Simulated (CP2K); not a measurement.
# TiAu: single point with PBE

TiAu:

```
CELL_PARAMETERS angstrom
2.98648 0.00000 0.00000
-1.49324 2.58636 0.00000
0.00000 0.00000 4.55402
ATOMIC_POSITIONS crystal
Au 0.32729 0.65172 0.50366
Ti 0.99626 0.99874 0.00129
```

The cell comes from a database or a generator and needn't be the stable form of this composition.

The cell isn't the ideal one: atoms moved at random, drawn with an rms of 0.02 Å.

```yaml
Program: CP2K 2026.2
Task: single point
Functional: PBE
Potentials_or_basis: POTENTIAL_UZH Au GTH-PBE-q11, Ti GTH-PBE-q12; TZVP-MOLOPT-PBE-GTH basis
Density_cutoff: 6803 eV
k_mesh: 10 × 10 × 6
Occupations: fermi-dirac, width 0.05 eV
Spin: no spin polarisation
SCF_solver: diagonalisation with k points
Quickstep_method: GAPW
EPS_DEFAULT: 1.0E-9
EPS_SCF: 1.0E-6
MAX_SCF: 100
SCF_GUESS: ATOMIC
k_points_reduced_by_the_point_group: yes
Mesh_centred_on_Gamma: yes
CHOLESKY: OFF
EPS_EIGVAL: 1.0E-7
MIXING_METHOD: BROYDEN_MIXING
MIXING_ALPHA: 0.4
NBUFFER: 8
NGRIDS: 5
Basis_sets: Au TZVP-MOLOPT-PBE-GTH-q11, Ti TZVP-MOLOPT-PBE-GTH-q12
Potentials: Au GTH-PBE-q11 of POTENTIAL_UZH, Ti GTH-PBE-q12 of POTENTIAL_UZH
ADDED_MOS: "[16]"
REL_CUTOFF_Ry: 60 Ry
MIXING_BETA_1/bohr: 1.5 1/bohr
CUTOFF_of_the_grids: 500 Ry
```

The pressure is 0.5 GPa and the largest force is 0.106 eV/Å. The band gap on the k mesh is none (metal or under the smearing width). The mulliken charges are Au +0.17; Ti -0.17 e and the hirshfeld charges are Au +0.10; Ti -0.10 e.

Forces in eV/Å, atoms in the order of the input:
```
Au  -0.028  0.077 -0.067
Ti   0.031 -0.076  0.057
```

Stress tensor (GPa, compression positive):
```
-0.10  0.19  0.01
 0.19  0.81 -0.03
 0.01 -0.03  0.87
```

Levels at points of the mesh, in eV from the Fermi level:
| k point | band 7 | band 8 | band 9 | band 10 | band 11 | band 12 | band 13 | band 14 | band 15 | band 16 |
| --- | --- | --- | --- | --- | --- | --- | --- | --- | --- | --- |
| (0.00, 0.00, 0.00) | -4.83 | -4.83 | -3.89 | -3.84 | -0.96 | 0.14 | 0.80 | 0.81 | 2.15 | 2.20 |
| (0.00, 0.00, 0.50) | -4.89 | -4.88 | -4.75 | -3.90 | -3.89 | -0.13 | 1.05 | 1.07 | 2.13 | 2.16 |
| (0.00, 0.50, 0.00) | -5.15 | -4.40 | -2.69 | -2.27 | -0.75 | -0.44 | 0.67 | 2.18 | 3.09 | 4.13 |
| (0.00, 0.50, 0.50) | -4.96 | -4.18 | -2.69 | -1.49 | -1.15 | 0.50 | 0.83 | 1.35 | 2.58 | 3.10 |
| (0.50, 0.00, 0.00) | -5.17 | -4.42 | -2.69 | -2.23 | -0.68 | -0.43 | 0.67 | 2.19 | 3.09 | 4.15 |
| (0.50, 0.00, 0.50) | -4.93 | -4.19 | -2.69 | -1.51 | -1.23 | 0.57 | 0.84 | 1.35 | 2.61 | 3.10 |
| (0.50, 0.50, 0.00) | -5.18 | -4.43 | -2.69 | -2.20 | -0.63 | -0.43 | 0.67 | 2.20 | 3.09 | 4.16 |
| (0.50, 0.50, 0.50) | -4.91 | -4.20 | -2.69 | -1.53 | -1.27 | 0.62 | 0.84 | 1.34 | 2.63 | 3.10 |

Wall time 3.7 min on 1 thread of Intel(R) Xeon(R) Platinum 8488C (Sapphire Rapids), on a shared host, peak memory 0.58 GiB.

Caveat: Mulliken charges move with the basis; the basis of atomic orbitals isn't converged, which shifts pressures, moduli and gaps. Spin-orbit coupling is left out, which matters for the levels of Au.
